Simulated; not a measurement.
# NaAlSi: the cost of one run

Program: an electronic-structure code. Level of theory: reference: DFT r2SCAN, plane waves, PAW, scalar-relativistic, no spin polarisation. These are calculated values, not measurements.

### 1 The structure to begin with

It takes space group P4/nmm (No. 129, tetragonal). Conventional cell: a = 4.156 Å, b = 4.156 Å, c = 7.417 Å, α = 90.00°, β = 90.00°, γ = 90.00°. Around Al (site symmetry -4m2) lie 4 Si at 2.66 Å and 4 Al at 2.94 Å. Si (site symmetry 4mm) has 4 Al at 2.66 Å and 5 Na at 2.96 to 3.16 Å as nearest neighbours. Na (site symmetry 4mm) has 5 Si at 2.96 to 3.16 Å as nearest neighbours.

As a file:

```
Al Si Na
1.0
     4.15607    0.00000    0.00000
     0.00000    4.15607    0.00000
     0.00000    0.00000    7.41660
Al Si Na
2 2 2
Direct
  0.75000 0.25000 0.00000
  0.25000 0.75000 0.00000
  0.25000 0.25000 0.22300
  0.75000 0.75000 0.77700
  0.25000 0.25000 0.62200
  0.75000 0.75000 0.37800
```

### 2 Reference

Input file input.yaml:

```yaml
crystal:
  lattice:
    - [4.15607, 0.0, 0.0]
    - [0.0, 4.15607, 0.0]
    - [0.0, 0.0, 7.416599]
  atoms:
    - { symbol: Al, position: [0.75, 0.25, 0.0] }
    - { symbol: Al, position: [0.25, 0.75, 0.0] }
    - { symbol: Si, position: [0.25, 0.25, 0.223] }
    - { symbol: Si, position: [0.75, 0.75, 0.777] }
    - { symbol: Na, position: [0.25, 0.25, 0.622] }
    - { symbol: Na, position: [0.75, 0.75, 0.378] }
  symmetry: { tolerance: 0.0003 }
kpoints:
  mp_grid: { grid: [4, 4, 3], shift: [0, 0, 0] }
magnetization:
  spin_polarized: false
scf:
  occupations: { method: fermi_dirac, width: 0.047 }
hamiltonian:
  pseudopotentials: { kind: paw }
  xc: r2scan
basis:
  ecutwfc: 500
output:
  forces: true
  stress: true
  eigenvalues: true
```

Started as:

```bash
> dft run input.yaml --threads 1 --pin off --max-ram 2560MiB --backend cpu --events-out ev --progress --plain --runs-dir out
```

What time and memory should one allow on 1 thread of Intel Xeon Platinum 8488C (Sapphire Rapids), shared host?

About 5.1 s, with a peak of 0.68 GiB.
